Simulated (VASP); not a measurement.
CSO:

```
S O C
1.0
     2.60072   -3.62786    0.00000
     2.60072    3.62786    0.00000
    -0.93099    0.00000    4.14162
S O C
1 1 1
Direct
  0.31168 0.31168 0.99850
  0.78374 0.78374 0.43643
  0.58039 0.58039 0.24835
```

The cell comes from a database or a generator and needn't be the stable form of this composition.

Base run:

| Quantity | Value |
| --- | --- |
| Program | VASP 6.6.1 |
| Functional | PBEsol |
| Potentials or basis | VASP PAW PBE potentials, release 64 (S, O, C) |
| Cutoff | 520 eV |
| k mesh | 8 × 8 × 8 |
| Occupations | gaussian, width 0.02 eV |
| Spin | no spin polarisation |

Its results: band gap on the k mesh 4.90 eV, indirect (least direct gap 4.98 eV).

The run is repeated on the same cell with these changes: functional from PBEsol to r2SCAN. What comes out?

Band gap on the k mesh 5.35 eV, indirect (least direct gap 5.44 eV).

r2SCAN gives the wider gap, since meta-GGAs in the generalised Kohn-Sham scheme recover part of the derivative discontinuity.

Caveats: the standard files for N, O and F lose accuracy on very short bonds.

Wall-clock times with 3 atoms in the input: PBEsol band structure, 2.4 min; r2SCAN band structure, 9.2 min. They ran on one MPI rank of Intel Xeon Platinum 8488C (Sapphire Rapids). Launch command: `mpirun -np 1 vasp_std > vasp.out`. This isn't a like-for-like benchmark. The hosts were shared with other jobs.
